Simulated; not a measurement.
## RbScS2: quadrupole couplings from first principles

```
CELL_PARAMETERS angstrom
1.91495 1.10560 7.55200
-1.91495 1.10560 7.55200
0.00000 -2.21119 7.55200
ATOMIC_POSITIONS crystal
Rb 0.00000 0.00000 0.00000
Sc 0.50000 0.50000 0.50000
S 0.22811 0.22811 0.22811
S 0.77189 0.77189 0.77189
```

Atom numbers follow the list: Rb1, Sc2, S3, S4.

The cell is a measured one (Crystallography Open Database entry 2020008); the temperature and pressure of the measurement aren't taken into account, and nothing was relaxed.

All numbers are computed: DFT, PBE, all-electron PAW with datasets made for the crystal, scalar-relativistic; DFT, PBE, PAW with the program's default frozen-core files, scalar-relativistic.

For the crystal-made all-electron datasets (AE datasets): a Γ-centred 9×9×9 k mesh, Fermi–Dirac smearing of 0.01 eV, cutoff 240 eV (chosen by the program for this cell), no spin polarisation. PAW takes a cutoff of 420 eV at this cell. The runs share mesh, smearing and spin set-up.

Spin–orbit coupling is left out, which moves gradients at and beside heavy atoms by some per cent and at worst by a factor of two.

Vzz is the principal value of largest size of the traceless field-gradient tensor, in 10²¹ V/m², and η = (Vxx − Vyy)/Vzz with |Vzz| ≥ |Vyy| ≥ |Vxx|.

**Question.** Give the field gradient at each independent site.

**Answer.** 
```json
{"site": "Rb1", "site symmetry": "-3m", "Vzz (η), AE datasets": "-8.62 (η = 0.00)", "Vzz (η), PAW": "-8.76 (η = 0.00)"}
{"site": "Sc2", "site symmetry": "-3m", "Vzz (η), AE datasets": "0.62 (η = 0.00)", "Vzz (η), PAW": "0.59 (η = 0.00)"}
{"site": "S3", "site symmetry": "3m", "Vzz (η), AE datasets": "-0.38 (η = 0.00)", "Vzz (η), PAW": "-0.38 (η = 0.00)"}
```

Run times: of two timed runs behind this (inputs of 4 atoms), the shorter needed 41 s of wall time and the longer 43 s, on one thread of Arm Neoverse V1. Launch command: `dft run input.yaml --threads 1 --pin off --max-ram 3072MiB --backend cpu --events-out ev --progress --plain --runs-dir out`. The hosts were shared, and the program was a development build.
